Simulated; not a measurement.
## NbSnS₂: reading a single point

```xyz
8
Lattice="3.3193 0.0000 0.0000 -1.6596 2.8746 0.0000 0.0000 0.0000 17.3452" Properties=species:S:1:pos:R:3 pbc="T T T"
S     0.0000    0.0000    2.7752
S     0.0000    0.0000   11.4478
S     0.0000    0.0000    5.8974
S     0.0000    0.0000   14.5700
Nb   -0.0002    1.9165    4.3363
Nb    1.6595    0.9581   13.0089
Sn    0.0000    0.0000    0.0000
Sn    0.0000    0.0000    8.6726
```

The numbers come from plane-wave PAW DFT: r2SCAN, no spin polarisation, 500 eV, 12×12×2 Γ-centred k points, fermi-dirac occupations (width 0.1 eV). Nothing was relaxed.

Q: What do density and ELF say about some of the short contacts?

A: S–Nb at 2.47 Å: least valence density 0.51 e/Å³ and ELF 0.30 there. S–Sn at 2.78 Å: least valence density 0.29 e/Å³ and ELF 0.33 there. These are pseudo-fields; inside the PAW spheres they differ from the all-electron ones.

Q: Is it stable against the elements?

A: -0.98 eV an atom against the elements' usual phases (free molecules for gases, crystals otherwise, with no correction for O₂ or N₂), so it is bound against them; other compounds may still compete. Relaxing would lower it.

Q: Is the cell too large or too small?

A: The pressure is 1.4 GPa (compression positive), so with the atoms held at these fractions the cell would first expand.

Q: Is there a gap?

A: It is a metal, with about 2.4 states/eV a cell as the mean within 0.25 eV of the Fermi level, mostly Nb d (44 %), Sn p (28 %) and S p (14 %).

Q: Give the Bader charges.

A: Bader charges in e: Nb +1.56, Sn +0.44, S -1.00. In the mean Nb gives up most and S takes most.

Origin: a database entry at a rescaled volume. Caveats: many states at the Fermi level without spin polarisation, so a magnetic state may lie lower.

Timing: the run behind this (8 atoms in its input) took 4.4 min (wall time) on one thread (processor not recorded). The program was a development build.
